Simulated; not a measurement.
# Li on a Br site in LiBr

Computed with DFT PBE, scalar-relativistic, plane waves, PAW. (420 eV cutoff, 2×2×2 k-mesh, shifted by half a step, Gaussian smearing of 0.01 eV, collinear spin in charge -1 alone)

Host crystal, relaxed:

```xyz
2
Lattice="0.0000 2.7544 2.7544 2.7544 0.0000 2.7544 2.7544 2.7544 0.0000" Properties=species:S:1:pos:R:3 pbc="T T T"
Li    0.0000    0.0000    0.0000
Br    2.7544    2.7544    2.7544
```

Supercell of 32 atoms, rows in host cell vectors: -3 1 1; 1 1 -3; 1 -3 1. Atoms relax at the host's cell, keeping the symmetry that the supercell leaves at the site. The cell is small, so energies carry finite-size errors of tenths of an eV. The host's Kohn–Sham gap is 4.91 eV. Atoms are taken from and returned to the elements' standard states. Charged cells are corrected for image charges with the computed static dielectric tensor (mean 17.6) and aligned with the host's potential at far atoms (alignment terms reach 0.53 eV; the program doubts the alignment in some charges, where it is up to 0.53 eV). No band-filling term is added, and the Fermi level counts from the host's valence band top.

Defect: Li on a Br site at (0.500, 0.500, 0.500) of the host cell.

Problem. What is the formation energy of the neutral defect?

Solution. 5.07 eV.

Problem. Does the neutral defect carry a moment, and how do its surroundings relax?

Solution. The neutral run had no spin polarisation, so a moment wasn't tested. The nearest neighbours before are 6 Li at 2.75 Å; after relaxation the atoms near the site are 6 Li at 2.90 Å; the largest move is 0.14 Å.

Problem. Charges 0, -1, -2 were computed. Which is stable where in the gap?

Solution. Among the charges computed the stable one is 0 at the valence band top and stays so across the gap. In charge -1, -2 the extra carrier would gain by moving to a band edge of the host, so it isn't bound in the gap. In charge -1, -2 the cell has partly filled bands: a level of the defect may be part filled, the carrier may sit in the host's bands, or levels may cross between the k points, so transitions that involve it are doubtful. Without the alignment that the program doubts, the level (0/-1) would lie at 4.78 eV, inside the gap, so these runs don't decide whether the defect changes charge there. Levels between neighbouring charges: (0/-1) 5.06 eV, (-1/-2) 5.46 eV.

Run times: 6 of the runs behind this took 3.3 to 37 s of wall time each (median 12 s), on 1 to 4 threads of Arm Neoverse V1 or Arm Neoverse V2 (where recorded). Of these: PBE single point, 4.2 s on 4 threads; PBE relaxation (3 runs), 13 to 37 s each on 4 threads. Launch command of the longest: `dft run input.yaml --threads 4 --pin off --max-ram 6144MiB --backend cpu --events-out ev --progress --plain --runs-dir out`. Each time covers all that its run computed. Some machines were shared, so the times are rough. The program was a development build.
